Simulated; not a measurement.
Wanted: the native input for a run.

| Quantity | Value |
| --- | --- |
| Task | relaxation of cell and atoms |
| Functional | PBEsol |
| Potentials or basis | built-in PAW |
| Cutoff | 420 eV (not typed: the program's choice for these potentials) |
| k mesh | 9 × 9 × 6 |
| Occupations | fermi-dirac, width 0.05 eV |
| Spin | no spin polarisation |

Crystal: CaH2O2 (Portlandite).

```
Ca O H
1.0
     3.58900    0.00000    0.00000
    -1.79450    3.10817    0.00000
     0.00000    0.00000    4.91100
Ca O H
1 2 2
Direct
  0.00000 0.00000 0.00000
  0.66667 0.33333 0.23410
  0.33333 0.66667 0.76590
  0.66667 0.33333 0.42850
  0.33333 0.66667 0.57150
```

The input as run:

input.yaml

```yaml
crystal:
  lattice:
    - [3.589, 0.0, 0.0]
    - [-1.7945, 3.1081651742, 0.0]
    - [0.0, 0.0, 4.911]
  atoms:
    - { symbol: Ca, position: [0.0, 0.0, 0.0] }
    - { symbol: O, position: [0.6666666667, 0.3333333333, 0.2341] }
    - { symbol: O, position: [0.3333333333, 0.6666666667, 0.7659] }
    - { symbol: H, position: [0.6666666667, 0.3333333333, 0.4285] }
    - { symbol: H, position: [0.3333333333, 0.6666666667, 0.5715] }
hamiltonian:
  xc: pbesol
  pseudopotentials: { kind: paw }
kpoints:
  mp_grid: { grid: [9, 9, 6] }
scf:
  occupations: { method: fermi_dirac, width: 0.05 }
output:
  forces: true
  stress: true
  eigenvalues: true
relax:
  f_tol: 0.01
  max_steps: 40
  cell: { stress_tol: 0.05 }
```

Potentials or basis: built-in PAW.

Command:

```bash
$ dft run input.yaml --threads 2 --pin off --max-ram 5632MiB --backend cpu --events-out ev --progress --plain --runs-dir out
```

Results of the run:

```json
{
  "Relaxed volume": "10.48 Å³/atom",
  "Relaxed cell": "a = 3.561 Å, b = 3.561 Å, c = 4.770 Å, α = 90.00°, β = 90.00°, γ = 120.00°",
  "Space group after relaxing (to 0.05 Å)": "P-3m1 (No. 164)",
  "Energy gained by relaxing": "6.3 meV/atom",
  "Ionic steps": "9",
  "Pressure after relaxing": "0.0 GPa",
  "Band gap on the k mesh": "4.19 eV, direct"
}
```

Caveat: odd divisions of the mesh miss points on the zone boundary, where band edges often lie, so the gap on the mesh can be too wide; the plane-wave basis is chosen anew once the cell has moved, so the energies of steps on either side of that aren't comparable; the pressure holds a Pulay correction of +0.6 GPa for the finite cutoff; the PAW data sets come from PBE, with cores solved anew for the run's functional, which leaves a small shift of forces and pressure.

Run time: 14 s on 2 threads of Arm Neoverse V2, with other jobs on the host, peak memory 0.35 GiB.
